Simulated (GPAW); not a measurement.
A calculation with GPAW 26.7.0 of NbRu (ASE script, structure typed inline):

Contents of run.py:

```python
from ase import Atoms
from ase.dft.bandgap import bandgap
from ase.io import write
from ase.units import GPa
from gpaw import GPAW, PW

atoms = Atoms(['Ru', 'Nb'],
              cell=[[3.184, 0.0, 0.0],
                    [0.0, 3.184, 0.0],
                    [0.0, 0.0, 3.184]],
              scaled_positions=[[0.5, 0.5, 0.5],
                                [0.0, 0.0, 0.0]],
              pbc=True)

calc = GPAW(mode=PW(600),
            xc='PBE',
            kpts={'size': (8, 8, 8), 'gamma': True},
            occupations={'name': 'fermi-dirac', 'width': 0.05},
            nbands=28,
            convergence={'density': 1e-05, 'energy': 1e-05},
            maxiter=150,
            txt='gpaw.txt')
atoms.calc = calc
energy = atoms.get_potential_energy()
forces = atoms.get_forces()
stress = atoms.get_stress()
calc.write('gs.gpw')
write('result.traj', atoms)
print(f'Energy: {energy:.6f} eV')
print('Forces (eV/A):')
print(forces.round(4))
print('Stress (GPa):', (stress / GPa).round(3))
print('Fermi level:', round(calc.get_fermi_level(), 4), 'eV')
print(f'Gap: {bandgap(calc)[0]:.4f} eV, direct: {bandgap(calc, direct=True)[0]:.4f} eV')
```

Potentials or basis: GPAW PAW data sets (gpaw-data 1.2.1), pw.

Run with:

```console
$ OMP_NUM_THREADS=1 python run.py
```

Q: Write the same calculation in another form: native input, Cartesian positions.

A: As run:

run.py

```python
from ase.io import read
from gpaw import PW
from gpaw.dft import DFT

atoms = read('NbRu.xyz')

dft = DFT(atoms,
          mode=PW(600),
          xc='PBE',
          kpts={'size': (8, 8, 8), 'gamma': True},
          occupations={'name': 'fermi-dirac', 'width': 0.05},
          nbands=28,
          convergence={'density': 1e-05, 'energy': 1e-05},
          maxiter=150,
          txt='gpaw.txt')
print(f'Energy: {dft.calculate_energy():.6f} eV')
print('Forces (eV/A):')
print(dft.calculate_forces().round(4))
print('Stress (eV/A^3):', dft.calculate_stress().round(6))
dft.write_gpw_file('gs.gpw')
```

NbRu.xyz

```xyz
2
Lattice="3.1840000000 0.0000000000 0.0000000000 0.0000000000 3.1840000000 0.0000000000 0.0000000000 0.0000000000 3.1840000000" Properties=species:S:1:pos:R:3 pbc="T T T"
Ru     1.5920000000      1.5920000000      1.5920000000
Nb     0.0000000000      0.0000000000      0.0000000000
```

Potentials or basis: GPAW PAW data sets (gpaw-data 1.2.1), pw.

The run is started by

```sh
$ OMP_NUM_THREADS=1 python run.py
```

Both were run:

|  | ASE script, structure typed inline | native input, Cartesian positions |
| --- | --- | --- |
| Pressure | -2.8 GPa | -2.8 GPa |
| Band gap on the k mesh | none (metal or under the smearing width) | none (metal or under the smearing width) |

Keys that steer only the numerical path or the files written may differ.

Of two timed runs behind this (PBE single point; inputs of 2 atoms), the shorter needed 21 s of wall time and the longer 22 s, on one thread of Arm Neoverse V1. The hosts were shared with other jobs.
